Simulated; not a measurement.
The system is B2Ru.

```
Ru B
1.0
     2.86500    0.00000    0.00000
     0.00000    4.64500    0.00000
     0.00000    0.00000    4.04500
Ru B
2 4
Direct
  0.50000 0.50000 0.15080
  0.00000 0.00000 0.84920
  0.50000 0.69100 0.63900
  0.50000 0.30900 0.63900
  0.00000 0.19100 0.36100
  0.00000 0.80900 0.36100
```

```yaml
Program: an electronic-structure code
Task: single point
Functional: PBEsol
Potentials_or_basis: all-electron LAPW, scalar-relativistic
Cutoff: 303 eV (chosen from the basis error)
Basis_error_allowed: 0.001 eV/atom
k_mesh: 9 × 6 × 7
Occupations: fermi-dirac, width 0.05 eV
Spin: no spin polarisation
```

On this cell: pressure -4.8 GPa; largest force 0.485 eV/Å; band gap on the k mesh none (metal or under the smearing width).

The same run follows on a disturbed copy (atoms moved at random, drawn with an rms of 0.05 Å):

```
CELL_PARAMETERS angstrom
2.86500 0.00000 0.00000
0.00000 4.64500 0.00000
0.00000 0.00000 4.04500
ATOMIC_POSITIONS crystal
Ru 0.49275 0.49134 0.15072
Ru 0.01566 0.99017 0.84963
B 0.49029 0.69199 0.64180
B 0.49556 0.31284 0.64026
B 0.00608 0.19317 0.35059
B 0.99526 0.81871 0.37112
```

**Question.** What does the disturbed cell give?

**Answer.** The energy (extrapolated to zero smearing) moves by +27.0 meV/atom; pressure -3.5 GPa; largest force 1.715 eV/Å; band gap on the k mesh none (metal or under the smearing width).

Forces on the atoms (eV/Å):
```
Ru   0.084  0.933  0.440
Ru  -0.548  1.189 -0.102
B    0.463  0.116 -0.421
B    0.250 -0.950 -0.097
B   -0.264  0.246  0.946
B    0.014 -1.534 -0.766
```

Stress tensor (GPa, compression positive):
```
-6.48 -0.04 -1.44
-0.04 -0.86  1.44
-1.44  1.44 -3.23
```

Of two timed runs behind this (PBEsol single point; inputs of 6 atoms), the shorter needed 23 s of wall time and the longer 1.8 min, on 4 threads of Arm Neoverse V1. Launch command: `dft run input.yaml --threads 4 --pin off --max-ram 12288MiB --backend cpu --events-out ev --progress --plain --runs-dir out`. The hosts were shared, so the times are rough. The program was a development build.
